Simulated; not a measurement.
Elastic constants of BaZn (Pm-3m), step by step

```xyz
2
Lattice="4.0805 0.0000 0.0000 0.0000 4.0805 0.0000 0.0000 0.0000 4.0805" Properties=species:S:1:pos:R:3 pbc="T T T"
Ba    0.0000    0.0000    0.0000
Zn    2.0403    2.0403    2.0403
```

Conventional cell: a = 4.081 Å, b = 4.081 Å, c = 4.081 Å, α = 90.00°, β = 90.00°, γ = 90.00°. Ba (atom 1) has 8 Zn at 3.53 Å as nearest neighbours. Around Zn (atom 2) lie 8 Ba at 3.53 Å.

Computed, not measured; unless marked otherwise by r²SCAN, all-electron LAPW, scalar-relativistic. k mesh 10×10×10, strains of ±0.005, Fermi-Dirac smearing of 0.100 eV, basis error target 1 meV/atom. The cell was relaxed by PAW under this functional. This phase needn't be the one found at ambient conditions.

The cell is cubic and carries a residual pressure of 0.03 GPa at this level. Each strain component that symmetry leaves independent is applied at ±0.005, the ions relax wherever a strain frees them, and the stress (tension positive, GPa) is read. Shears are engineering strains, γ = 2ε.

| strain | size | σxx | σyy | σzz | σyz | σxz | σxy |
| --- | --- | --- | --- | --- | --- | --- | --- |
| xx | -0.005 | -0.2420 | -0.0963 | -0.0963 | 0.0000 | 0.0000 | 0.0000 |
| xx | +0.005 | 0.1774 | 0.0329 | 0.0329 | 0.0000 | 0.0000 | 0.0000 |
| yz | -0.005 | -0.0314 | -0.0313 | -0.0313 | -0.0878 | 0.0000 | 0.0000 |
| yz | +0.005 | -0.0314 | -0.0313 | -0.0313 | 0.0878 | 0.0000 | 0.0000 |

A central difference gives one constant, for example C11 ≈ (0.1774 − (-0.2420))/(0.01) = 41.9 GPa; the program then imposes the crystal's symmetry on the whole matrix.

(1) What are the independent elastic constants?

(2) Do they meet the Born conditions?

(3) What moduli does a random aggregate of grains have?

(4) With the density of 4.954 g/cm³, how fast does sound travel, and what Debye temperature follows?

(5) How far do the constants move if PAW replaces LAPW in the same cell?

(6) How far do the constants move if all-electron PAW (datasets made for the crystal) replaces LAPW in the same cell?

(7) What happens at 10 GPa (cell relaxed there)?

Results:

(1) C11 = 41.9, C12 = 12.9, C44 = 17.6 GPa.

(2) C11 − C12 = 29.0, C11 + 2C12 = 67.8 and C44 = 17.6 GPa must all be positive, so the crystal is elastically stable; that says nothing yet of its phonons.

(3) B = (C11 + 2C12)/3 = 22.6 GPa. G_V = (C11 − C12 + 3C44)/5 = 16.3 and G_R = 5(C11 − C12)C44/(4C44 + 3(C11 − C12)) = 16.2, so G_H = 16.3 GPa. Then E = 9BG/(3B + G) = 39.4 GPa, ν = (3B − 2G)/(6B + 2G) = 0.210 and B/G = 1.39, on the brittle side of Pugh's 1.75 (a rule of thumb).

(4) 

```
direction  slow (m/s)  middle (m/s)  fast (m/s)
    [100]        1883          1883        2909
    [110]        1711          1883        3014
    [111]        1770          1770        3048
```

The mean of v⁻³ over directions and branches gives v_m = 2001 m/s and θ_D = (ħ/k_B) v_m (6π²n)^(1/3) = 184 K, n being atoms per volume. Young's modulus spans 36 to 42 GPa over directions, and the universal anisotropy index is 0.04.

(5) 

| constant | LAPW (GPa) | PAW (GPa) | difference |
| --- | --- | --- | --- |
| C11 | 41.9 | 41.9 | 0.0 |
| C12 | 12.9 | 12.9 | 0.0 |
| C44 | 17.6 | 17.5 | -0.1 |

(6) 

```
constant  LAPW (GPa)  all-electron PAW (datasets made for the crystal) (GPa)  difference
     C11        41.9                                                    41.9         0.0
     C12        12.9                                                    12.9         0.0
     C44        17.6                                                    17.5        -0.1
```

(7) The volume falls to 0.7691 of its value, and C11 = 71.7, C12 = 50.1, C44 = 36.5 GPa (slopes of the stress), in this structure whether or not another phase takes over.

Known limits: responses of metals move with mesh and smearing; the frozen-core PAW files of the compared runs were fitted under PBE, their cores solved anew for this functional.

Time and hardware: 4 timed runs behind this (r2SCAN elastic-constant; inputs of 2 atoms) took 2.2 to 4.8 min of wall time each, on one thread of Arm Neoverse V1. Launch command: `dft run input.yaml --threads 1 --pin off --max-ram 2560MiB --backend cpu --events-out ev --progress --plain --runs-dir out`. The hosts were shared with other jobs. The program was a development build.
